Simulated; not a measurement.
# Ge2Mo (I4/mmm): further runs

Runs on Ge2Mo. Level: PBEsol. Tasks: band structure.

All numbers are computed with an electronic-structure code; they aren't measurements. Logs are shortened: lines on timing, memory, paths and dates and some standing lists are left out, and cuts for length are marked.

## 1. The structure

It takes space group I4/mmm (No. 139, tetragonal). Conventional cell: a = 3.320 Å, b = 3.320 Å, c = 8.186 Å, α = 90.00°, β = 90.00°, γ = 90.00°. Mo (site symmetry 4/mmm) is surrounded by 10 Ge at 2.70 to 2.77 Å. Around Ge (site symmetry 4mm) lie 5 Ge at 2.65 to 2.76 Å and 5 Mo at 2.70 to 2.77 Å.

The cell comes from a database or a generator and needn't be the stable form of this composition.

## 2. Band structure, PBEsol

The input, input.yaml:

```yaml
crystal:
  lattice:
    - [-1.6600964644, 1.6600964644, 4.0931896642]
    - [1.6600964644, -1.6600964644, 4.0931896642]
    - [1.6600964644, 1.6600964644, -4.0931896642]
  atoms:
    - { symbol: Mo, position: [0.0, 0.0, 0.0] }
    - { symbol: Ge, position: [0.33832571, 0.33832571, 0.0] }
    - { symbol: Ge, position: [0.66167429, 0.66167429, 0.0] }
kpoints:
  mp_grid: { grid: [11, 11, 11] }
  band_path:
    path:
      - [0.0, 0.0, 0.0]
      - [-0.5, 0.5, 0.0]
      - [-0.5, 0.5, -0.082245646]
      - [-0.291122823, 0.291122823, -0.291122823]
      - [0.0, 0.0, 0.0]
      - [0.5, 0.5, -0.5]
      - [0.291122823, 0.708877177, -0.708877177]
      - [0.0, 0.5, -0.5]
    npoints: 12
scf:
  occupations: { method: fermi_dirac, width: 0.05 }
hamiltonian:
  xc: pbesol
  pseudopotentials: { kind: all_electron, lapw: { basis_error: 0.002 } }
output:
  forces: true
  stress: true
  eigenvalues: true
```

Potentials or basis: all-electron LAPW, scalar-relativistic.

On the command line:

```console
dft run input.yaml --threads 2 --pin off --max-ram 8192MiB --backend cpu --events-out ev --progress --plain --runs-dir out
```

What it wrote:

```text
Warning: RAYON_NUM_THREADS=2 ignored (pool sized by the plan → 2); use --threads N
LAPW: plane waves up to 7.913 Å⁻¹, error target 2.0e-3 eV per atom; small_component_spin mean_spin; Ge in spheres of 1.324 Å, 22 of its electrons in bands, Dirac shells []; Mo in spheres of 1.350 Å, 30 of its electrons in bands, Dirac shells [] (how accurate: hamiltonian.pseudopotentials.lapw.basis_error, Limitations)
Engine: dft, aarch64-unknown-linux-gnu
Pseudopotentials: kind: all_electron
Pseudopotential: Mo, LAPW, valence charge 30, lapw/all_electron/scalar/gaussian/Mo, Koelling and Harmon's equation, gaussian nucleus
Pseudopotential: Ge, LAPW, valence charge 22, lapw/all_electron/scalar/gaussian/Ge, Koelling and Harmon's equation, gaussian nucleus
Functional definition: PBEsol
  exchange = pbesol_x
  correlation = pbesol_c
Crystal: 3 atoms, lattice volume = 45.122 Å³
Basis set: ecut = 238.57856753999206 eV, 379 PW (Γ), FFT grids on a1+a3, a2+a3, a3, exchange–correlation at level 2
Bands: 45, of which v1, the nominal top of the filled ones, is band 37 counted from 1 (36 counted from 0)
Symmetry: 16 space group operations
Space group: I4/mmm (ITA 139), of the structure as read, at distance tolerance 3.6e-5 Å
k-points: 126 of 1331
Non-local potential: Mo, projectors of the file, none
Non-local potential: Ge, projectors of the file, none
Initial density: superposition of atomic densities (chi_scale 0.1, normalization cell, long waves kept (reshape's long-wave potential 0.00 eV rms))
Initial wavefunctions: plane waves of lowest kinetic energy (no species holds an atomic orbital)
Functional: x = pbesol(κ = 0.804, μ = 0.12345679012345678), c = pbesol(β = 0.046)
iter 1 solved again at ethr=1.62e-3 eV; its pass at ethr=1.00e-1 eV (dr2=1.20e0 eV) is discarded
SCF iter   1: F=—  HF=-224270.508101 eV  |F-HF|=—  |Δ(HF+E_count)|=         —  Δρ=4.50e-2  dr2=1.20e0  ethr=1.62e-3  ⟨swp⟩=2.0  Hψ=34222  notcnv=0
preconditioner: auto → Kerker (q_TF=auto, 2.963 Å⁻¹)  [metal: Δε(μ)=0.035 eV  Ē_g=24.067 eV  σ=0.050 eV  W_gap=0.18  n_scr=14 (ndim 8)  ℏωp=35.0 eV  f_vac=0.000  D(μ)=1.15/eV (n_scr^D=10)]
SCF iter   2: F=—  HF=-224269.865111 eV  |F-HF|=—  |Δ(HF+E_count)|=   6.43e-1  Δρ=2.00e-2  dr2=3.73e-1  ethr=1.62e-3  ⟨swp⟩=2.1  Hψ=17245  notcnv=0
SCF iter   3: F=—  HF=-224269.728584 eV  |F-HF|=—  |Δ(HF+E_count)|=   1.37e-1  Δρ=1.32e-2  dr2=7.16e-2  ethr=5.05e-4  ⟨swp⟩=2.0  Hψ=17574  notcnv=0
SCF iter   4: F=—  HF=-224269.710325 eV  |F-HF|=—  |Δ(HF+E_count)|=         —  Δρ=4.82e-3  dr2=1.59e-2  ethr=9.68e-5  ⟨swp⟩=2.0  Hψ=16656  notcnv=0
the basis was enlarged: its passes take 181.7 KiB over the memory plan, 2 of 2 planned eigensolver slots
SCF iter   5: F=—  HF=-224269.705515 eV  |F-HF|=—  |Δ(HF+E_count)|=   4.81e-3  Δρ=2.81e-3  dr2=5.02e-3  ethr=2.15e-5  ⟨swp⟩=2.0  Hψ=16663  notcnv=0
SCF iter   6: F=—  HF=-224269.705249 eV  |F-HF|=—  |Δ(HF+E_count)|=   2.67e-4  Δρ=1.20e-3  dr2=1.26e-3  ethr=6.78e-6  ⟨swp⟩=2.0  Hψ=16661  notcnv=0
iter 7 solved again at ethr=6.16e-8 eV; its pass at ethr=1.71e-6 eV (dr2=4.56e-5 eV) is discarded
SCF iter   7: F=—  HF=-224269.704803 eV  |F-HF|=—  |Δ(HF+E_count)|=   4.46e-4  Δρ=2.84e-4  dr2=4.55e-5  ethr=6.16e-8  ⟨swp⟩=2.0  Hψ=28130  notcnv=0
SCF iter   8: F=—  HF=-224269.704799 eV  |F-HF|=—  |Δ(HF+E_count)|=   3.31e-6  Δρ=7.72e-5  dr2=4.09e-6  ethr=6.16e-8  ⟨swp⟩=2.0  Hψ=16642  notcnv=0
SCF iter   9: F=—  HF=-224269.704799 eV  |F-HF|=—  |Δ(HF+E_count)|=   4.44e-7  Δρ=3.18e-5  dr2=1.06e-6  ethr=5.52e-9  ⟨swp⟩=2.0  Hψ=16642  notcnv=0
SCF iter  10: F=-224269.704799 eV  HF=-224269.704799 eV  |F-HF|=7.89e-9  |Δ(HF+E_count)|=   1.89e-7  Δρ=7.20e-6  dr2=2.12e-8  ethr=1.44e-9  ⟨swp⟩=2.0  Hψ=16642  notcnv=0
SCF 1 converged in 10 iterations: F = -224269.704799 eV  dr2 = 2.12e-8
NSCF: frozen V_eff on 85 k-points
SCF converged after 10 iterations
Free energy (F): -224269.704799 eV
Harris-Foulkes:  -224269.704799 eV  (|F-HF|=7.89e-9)
Internal energy: -224269.698552 eV  (E = F + TS)
E sigma→0 (E₀):  -224269.701675 eV
Entropy (-TS):   -0.006247 eV (-2.082 meV/atom)
Fermi energy:    19.112304 eV
--- Per-component energies (eV) ---
  E_band       = -5881.011290
  E_kinetic    = 230637.075932
  E_xc         = -7571.643943
  E_electrostatic = -447335.130541  (all electrons and nuclei)
  E_smearing   = -0.006247  (= −TS)
  E_closure    = 0.000000  (closes the sum)
  E_atoms      = -224247.390819  (free atoms, spherical and without spin; not in F)
  Σ components = -224269.704799   (vs F -224269.704799, Δ=0.00e0)
  Basis errors (estimates in eV, not in F): energy 5.4e-4 per atom: plane waves 4.7e-4 (2.5e-4 summed), levels above the bands 3.3e-88, relativity 2.1e-8, radial functions 7.8e-5, core shells 2.3e-7; eigenvalues (radial functions only) 4.0e-6; not estimated: angular momenta, meshes, grids; target (lapw.basis_error) 2.0e-3; muffin-tin radii Ge 1.324 Å, Mo 1.350 Å
--- Forces (eV/Å), atoms counted from 1 ---
  atom   1  Mo    -0.00000000     0.00000000    -0.00000000
  atom   2  Ge     0.00000000     0.00000000    -0.06154263
  atom   3  Ge     0.00000000     0.00000000     0.06154263
  max |Σ_I F_I| component: 5.20e-18 eV/Å
--- Stress (GPa, compression-positive) ---
       -2.924598      -0.000000      -0.000000
       -0.000000      -2.924598       0.000000
       -0.000000       0.000000      -0.911030
  P = ⅓ Tr σ = -2.2534 GPa (-22.534 kbar)
--- Band table (eV; the first three rows and the last of 126) ---
  k-point 0: bands = ["-356.2278", "-356.2278", "-356.2100", "-198.4050", "-198.3851", "-198.3753", "-198.3649", "-198.3649", "-144.1823", "-144.1818", "-91.4944", "-91.4943", "-91.4943", "-91.4928", "-91.4928", "-91.4906", "-41.6248", "-15.7606", "-15.7265", "-15.7265", "-5.5309", "-5.5289", "-5.5127", "-5.4836", "-5.4836", "-5.4486", "-5.4435", "-5.4435", "-5.4423", "-5.3974", "5.5959", "13.1992", "14.4844", "16.4945", "16.8069", "16.8069", "19.5215", "21.9138", "22.7265", "22.7359", "22.7359", "24.0288", "24.0288", "24.2156", "27.7936"]
  k-point 1: bands = ["-356.2278", "-356.2278", "-356.2100", "-198.4050", "-198.3851", "-198.3753", "-198.3649", "-198.3649", "-144.1823", "-144.1818", "-91.4944", "-91.4944", "-91.4942", "-91.4929", "-91.4928", "-91.4906", "-41.6231", "-15.7577", "-15.7398", "-15.7383", "-5.5342", "-5.5235", "-5.5144", "-5.4877", "-5.4828", "-5.4515", "-5.4471", "-5.4433", "-5.4326", "-5.3948", "5.8341", "13.4069", "14.0640", "16.3459", "16.5451", "17.4363", "18.7404", "21.0192", "22.1963", "22.7853", "23.1198", "23.2727", "25.1348", "25.8209", "29.0749"]
  k-point 2: bands = ["-356.2278", "-356.2278", "-356.2100", "-198.4050", "-198.3851", "-198.3753", "-198.3649", "-198.3649", "-144.1822", "-144.1819", "-91.4945", "-91.4944", "-91.4939", "-91.4931", "-91.4928", "-91.4906", "-41.6184", "-15.7743", "-15.7701", "-15.7503", "-5.5510", "-5.5132", "-5.5123", "-5.4944", "-5.4771", "-5.4557", "-5.4537", "-5.4339", "-5.4241", "-5.3863", "6.5219", "13.4638", "13.8618", "15.3491", "16.7220", "17.2608", "18.1061", "20.4348", "22.1792", "22.7607", "22.8915", "23.1321", "26.5116", "27.2495", "28.3723"]
  k-point 125: bands = ["-356.2278", "-356.2278", "-356.2100", "-198.4050", "-198.3851", "-198.3753", "-198.3649", "-198.3649", "-144.1821", "-144.1820", "-91.4945", "-91.4945", "-91.4931", "-91.4927", "-91.4926", "-91.4917", "-41.6237", "-15.7701", "-15.7403", "-15.7252", "-5.5909", "-5.5393", "-5.5324", "-5.5245", "-5.5242", "-5.4340", "-5.4046", "-5.4040", "-5.3987", "-5.3784", "7.4382", "8.8464", "16.0359", "17.2118", "18.3250", "18.4372", "18.6584", "18.8122", "20.0401", "22.6405", "23.6997", "26.3458", "27.4285", "27.4661", "27.7427"]
```

Run time: 32 s. Hardware: 2 threads of Arm Neoverse V2, shared host; peak memory 0.67 GiB.

Results:

- Free energy: -224269.7048 eV
- Pressure: -2.3 GPa
- Largest force: 0.062 eV/Å
- Band gap along the path: none (metal or under the smearing width)

Forces on the atoms (eV/Å):
```
Mo   0.000  0.000  0.000
Ge   0.000  0.000 -0.062
Ge   0.000  0.000  0.062
```

Levels at the corners of the path, in eV from the Fermi level:
| point | band 34 | band 35 | band 36 | band 37 | band 38 | band 39 | band 40 | band 41 |
| --- | --- | --- | --- | --- | --- | --- | --- | --- |
| Γ | -2.62 | -2.31 | -2.31 | 0.41 | 2.80 | 3.61 | 3.62 | 3.62 |
| X | -5.23 | -3.95 | -2.66 | -1.05 | 1.87 | 2.08 | 3.13 | 3.33 |
| Y | -4.05 | -3.98 | -2.55 | -1.60 | 1.57 | 1.92 | 1.97 | 4.80 |
| S | -2.41 | -2.23 | -2.09 | -0.07 | 1.36 | 3.43 | 3.70 | 4.34 |
| Γ | -2.62 | -2.31 | -2.31 | 0.41 | 2.80 | 3.61 | 3.62 | 3.62 |
| Z | -1.52 | -0.50 | -0.50 | -0.37 | -0.37 | 0.44 | 3.02 | 4.35 |
| S1 | -2.41 | -2.23 | -2.09 | -0.07 | 1.36 | 3.43 | 3.70 | 4.34 |
| N | -4.33 | -2.27 | -2.14 | -0.12 | 1.82 | 2.81 | 3.54 | 3.79 |

## 3. Band structure, PBEsol

input.yaml, as its differences from that of step 2:

```diff
@@ -26,3 +26,6 @@
   xc: pbesol
-  pseudopotentials: { kind: all_electron, lapw: { basis_error: 0.002 } }
+  pseudopotentials:
+    kind: all_electron
+    lapw: { basis_error: 0.002 }
+    relativity: none
 output:
```

Potentials or basis: all-electron LAPW, non-relativistic.

On the command line:

```console
dft run input.yaml --threads 2 --pin off --max-ram 8192MiB --backend cpu --events-out ev --progress --plain --runs-dir out
```

Wall time 32 s (2 threads of Arm Neoverse V2, shared host); peak memory 0.67 GiB.

It converged, with:

```
Free energy             : -221118.9011 eV
Pressure                : -0.8 GPa
Largest force           : 0.094 eV/Å
Band gap along the path : none (metal or under the smearing width)
```

Forces on the atoms (eV/Å):
```
Mo   0.000  0.000  0.000
Ge   0.000  0.000 -0.094
Ge   0.000  0.000  0.094
```

Stress tensor (GPa, compression positive):
```
-1.34  0.00  0.00
 0.00 -1.34  0.00
 0.00  0.00  0.28
```

Levels at the corners of the path, in eV from the Fermi level:
```tsv
point	band 34	band 35	band 36	band 37	band 38	band 39	band 40	band 41
Γ	-2.63	-2.32	-2.32	0.34	3.05	3.57	3.73	3.73
X	-5.17	-3.86	-2.68	-0.90	1.78	2.09	3.23	3.29
Y	-3.88	-3.85	-2.56	-1.46	1.50	1.97	1.99	4.82
S	-2.41	-2.25	-2.07	-0.14	1.30	3.63	3.84	4.30
Γ	-2.63	-2.32	-2.32	0.34	3.05	3.57	3.73	3.73
Z	-1.48	-0.55	-0.55	-0.32	-0.32	0.37	3.53	4.47
S1	-2.41	-2.25	-2.07	-0.14	1.30	3.63	3.84	4.30
N	-4.27	-2.29	-2.17	-0.19	1.77	3.00	3.55	3.95
```

Caveat: relativity is left out, which matters for the heavier elements.

## 4. Band structure, PBEsol

input.yaml, as its differences from that of step 3:

```diff
@@ -26,6 +26,3 @@
   xc: pbesol
-  pseudopotentials:
-    kind: all_electron
-    lapw: { basis_error: 0.002 }
-    relativity: none
+  pseudopotentials: { kind: all_electron, datasets: crystal }
 output:
@@ -34 +31,3 @@
   eigenvalues: true
+  elf: true
+  volumetric_format: npy
```

Potentials or basis: all-electron PAW datasets made for the crystal.

On the command line:

```console
dft run input.yaml --threads 2 --pin off --max-ram 8192MiB --backend cpu --events-out ev --progress --plain --runs-dir out
```

It took 16 s on 2 threads of Arm Neoverse V2, shared host; peak memory 0.75 GiB.

The run converged. Its results:

| Property | Result |
| --- | --- |
| Free energy | -224269.7057 eV |
| Pressure | -2.3 GPa |
| Largest force | 0.062 eV/Å |
| Band gap along the path | none (metal or under the smearing width) |

Forces on the atoms (eV/Å):
```
Mo   0.000  0.000  0.000
Ge   0.000  0.000 -0.062
Ge   0.000  0.000  0.062
```

Stress tensor (GPa, compression positive):
```
-2.93  0.00  0.00
 0.00 -2.93  0.00
 0.00  0.00 -0.91
```

Levels at the corners of the path, in eV from the Fermi level:
| point | band 18 | band 19 | band 20 | band 21 | band 22 | band 23 | band 24 | band 25 |
| --- | --- | --- | --- | --- | --- | --- | --- | --- |
| Γ | -2.62 | -2.31 | -2.31 | 0.41 | 2.80 | 3.61 | 3.62 | 3.62 |
| X | -5.23 | -3.95 | -2.66 | -1.05 | 1.87 | 2.08 | 3.13 | 3.33 |
| Y | -4.05 | -3.98 | -2.55 | -1.60 | 1.57 | 1.92 | 1.97 | 4.80 |
| S | -2.41 | -2.23 | -2.09 | -0.07 | 1.36 | 3.43 | 3.70 | 4.34 |
| Γ | -2.62 | -2.31 | -2.31 | 0.41 | 2.80 | 3.61 | 3.62 | 3.62 |
| Z | -1.52 | -0.50 | -0.50 | -0.37 | -0.37 | 0.44 | 3.02 | 4.35 |
| S1 | -2.41 | -2.23 | -2.09 | -0.07 | 1.36 | 3.43 | 3.70 | 4.34 |
| N | -4.33 | -2.27 | -2.14 | -0.12 | 1.82 | 2.81 | 3.54 | 3.79 |

## 5. Band structure, PBEsol

input.yaml, as its differences from that of step 4:

```diff
@@ -26,3 +26,6 @@
   xc: pbesol
-  pseudopotentials: { kind: all_electron, datasets: crystal }
+  pseudopotentials:
+    kind: all_electron
+    lapw: { basis_error: 0.002 }
+    dirac_shells: { Ge: ["3p"], Mo: ["3p", "3d"] }
 output:
@@ -31,3 +34 @@
   eigenvalues: true
-  elf: true
-  volumetric_format: npy
```

Potentials or basis: all-electron LAPW, inner shells corrected to Dirac's equation.

On the command line:

```console
dft run input.yaml --threads 2 --pin off --max-ram 8192MiB --backend cpu --events-out ev --progress --plain --runs-dir out
```

Run time: 32 s. Hardware: 2 threads of Arm Neoverse V2, shared host; peak memory 0.68 GiB.

The run converged. Its results:

- Free energy: -224290.6451 eV
- Pressure: -2.2 GPa
- Largest force: 0.062 eV/Å
- Band gap along the path: none (metal or under the smearing width)

Forces on the atoms (eV/Å):
```
Mo   0.000  0.000  0.000
Ge   0.000  0.000 -0.062
Ge   0.000  0.000  0.062
```

Stress tensor (GPa, compression positive):
```
-2.92  0.00  0.00
 0.00 -2.92  0.00
 0.00  0.00 -0.90
```

Levels at the corners of the path, in eV from the Fermi level:
```
point  band 33  band 34  band 35  band 36  band 37  band 38  band 39  band 40  band 41  band 42
    Γ    -4.63    -2.62    -2.31    -2.31     0.41     2.80     3.61     3.62     3.62     4.92
    X    -5.98    -5.23    -3.95    -2.66    -1.05     1.87     2.08     3.13     3.33     4.50
    Y    -5.11    -4.05    -3.98    -2.55    -1.60     1.57     1.92     1.97     4.80     5.34
    S    -6.49    -2.41    -2.23    -2.09    -0.07     1.36     3.43     3.70     4.34     4.64
    Γ    -4.63    -2.62    -2.31    -2.31     0.41     2.80     3.61     3.62     3.62     4.92
    Z    -2.84    -1.52    -0.50    -0.50    -0.37    -0.37     0.44     3.02     4.35     7.28
   S1    -6.49    -2.41    -2.23    -2.09    -0.07     1.36     3.43     3.70     4.34     4.64
    N    -4.72    -4.33    -2.27    -2.14    -0.12     1.82     2.81     3.54     3.79     6.25
```

## 6. Overview

```tsv
potentials or basis	cutoff (eV)	basis error allowed	pressure (GPa)	largest force (eV/Å)
all-electron LAPW, scalar-relativistic	239	0.002 eV/atom	-2.3	0.06
all-electron LAPW, non-relativistic	238	0.002 eV/atom	-0.8	0.09
all-electron PAW datasets made for the crystal	280	-	-2.3	0.06
all-electron LAPW, inner shells corrected to Dirac's equation	239	0.002 eV/atom	-2.2	0.06
```

Alike in all rows: task band structure; level PBEsol; no spin polarisation; cell as given; k mesh 11 × 11 × 11; smearing fermi-dirac 0.05 eV.

Caveats: relativity is left out, which matters for the heavier elements (some runs).

Compare energies only between runs with the same functional and basis.
